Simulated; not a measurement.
Runs of the program on NbB2. The structure is hexagonal, space group P6/mmm (No. 191). Conventional cell: a = 3.086 Å, b = 3.086 Å, c = 3.306 Å, α = 90.00°, β = 90.00°, γ = 120.00°. Nb (site symmetry 6/mmm) has 12 B at 2.43 Å as nearest neighbours. B (site symmetry -6m2) has 3 B at 1.78 Å as nearest neighbours.

```csv
screening (1/Å),gap on the mesh (eV),pressure (GPa)
0.4,none,(b)
0.15,none,0.4
0.2,none,0.5
0.3,none,1.0
0.1,none,(a)
0.6,none,2.9
```

Alike in all rows: task single point; level HSE06 form with a typed share of exact exchange; potentials or basis built-in PAW; no spin polarisation; cell as given; k mesh 5 × 5 × 4; cutoff (eV) 420; smearing fermi-dirac 0.05 eV; the mesh is coarse, so values aren't converged.

Problem. Fill in the values left out.

Solution. (a) 0.3; (b) 1.7.

Caveats: all runs use coarse meshes; the PAW data sets come from PBE, with cores solved anew for the run's functional, which leaves a small shift of forces and pressure; the thresholds are loose for stress.

A k mesh can miss the band edges, and the runs leave out spin-orbit coupling on Nb.

A gap of «none» marks a metal or a gap under the smearing width.

Time and hardware: 6 timed runs behind this (inputs of 3 atoms) took 6.3 to 7.1 s of wall time each (median 6.4 s), on 2 threads of Arm Neoverse V2. Launch command: `dft run input.yaml --threads 2 --pin off --max-ram 5632MiB --backend cpu --events-out ev --progress --plain --runs-dir out`. The hosts were shared, and the program was a development build.
